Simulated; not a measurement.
AgB₂: strain energy, fitted

AgB₂, P6/mmm, a = 3.006 Å, c = 3.948 Å. The structure is a COD entry; whether it is the stable form wasn't checked. The program: PBEsol, PAW, 420 eV, Γ-centred 18×18×14 mesh on 3 atoms, Gaussian smearing 0.10 eV; no spin polarisation. Series: uniaxial strain along c, with a, b and atoms relaxed; x is the strain in per cent. y is the free energy over the unstrained cell, V0 = 10.299 Å³/atom.

| x (%) | y (meV/atom) |
| --- | --- |
| -3.0 | ? |
| -2.0 | 2.17 |
| -1.0 | 0.44 |
| 0.0 | 0.00 |
| 1.0 | 0.76 |
| 2.0 | 2.64 |
| 3.0 | 5.59 |

Problem. Fit y = c2 x² + c3 x³ to the other rows, turn c2 into a modulus, and predict the missing energy.

Solution. Least squares on the rows shown. y = 0.5815 x² + 0.01595 x³. In eV per unit strain² c2 is 5.815; this is Young's modulus along the axis (E = ½ Y V0 ε²): 2 × 5.815 × 160.2 / (10.299) = 181 GPa. The unstrained cell keeps some stress along the strain, worth a slope of 0.14 meV/atom per %, which the form leaves out. With a term in x⁴ added, the coefficient of x² becomes 0.6510, 12 % more, which shows how far this figure hangs on the form. At x = -3.0 the fit asked for gives 4.80 meV/atom. The run gave 5.31 meV/atom, so the fit is 0.51 meV/atom too low, 9.1 % of the span of the series, against an rms of 0.13 meV/atom on the fitted rows. The row lies outside the fitted range. With a term in x⁴ added, a fit to the same known rows predicts 3.96 meV/atom, further off still.

Cost: 7 runs of about 9 core-minutes in all, on Arm Neoverse V1 (shared hosts).